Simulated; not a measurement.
**Th relaxed by PAW and by LAPW**

```xyz
1
Lattice="0.0000 2.6082 2.6082 2.6082 0.0000 2.6082 2.6082 2.6082 0.0000" Properties=species:S:1:pos:R:3 pbc="T T T"
Th    0.0000    0.0000    0.0000
```

The geometry is COD entry 9008485, unchecked; take it as a test cell. The listed cell was then made from it by scaling, straining or moving an atom.

No spin–orbit coupling, which matters for the heavy atoms here.

All numbers are computed: DFT, PBE, PAW with the program's default frozen-core files, scalar-relativistic; DFT, PBE, all-electron LAPW, scalar-relativistic.

The cell listed is the start of the relaxation; 11×11×11 k mesh, Fermi–Dirac smearing of 0.05 eV, no spin polarisation.

Problem. PAW ends at a = 3.567 Å, b = 3.567 Å, c = 3.567 Å, α = 60.00°, β = 60.00°, γ = 60.00°; 32.087 Å³/atom at 0.00 GPa; energy released 53.1 meV/atom. Where does LAPW end?

Solution. a = 3.569 Å, b = 3.569 Å, c = 3.569 Å, α = 60.00°, β = 60.00°, γ = 60.00°; 32.133 Å³/atom at -0.01 GPa; energy released 51.9 meV/atom. PAW's volume differs by -0.15 %.

Timing: of two timed runs behind this, the shorter took 8.5 s of wall time and the longer 16 s, on one thread (processor not recorded). Launch command: `dft run input.yaml --threads 1 --pin off --max-ram 2048MiB --backend cpu --events-out ev --progress --plain --runs-dir out`. The program was a development build.
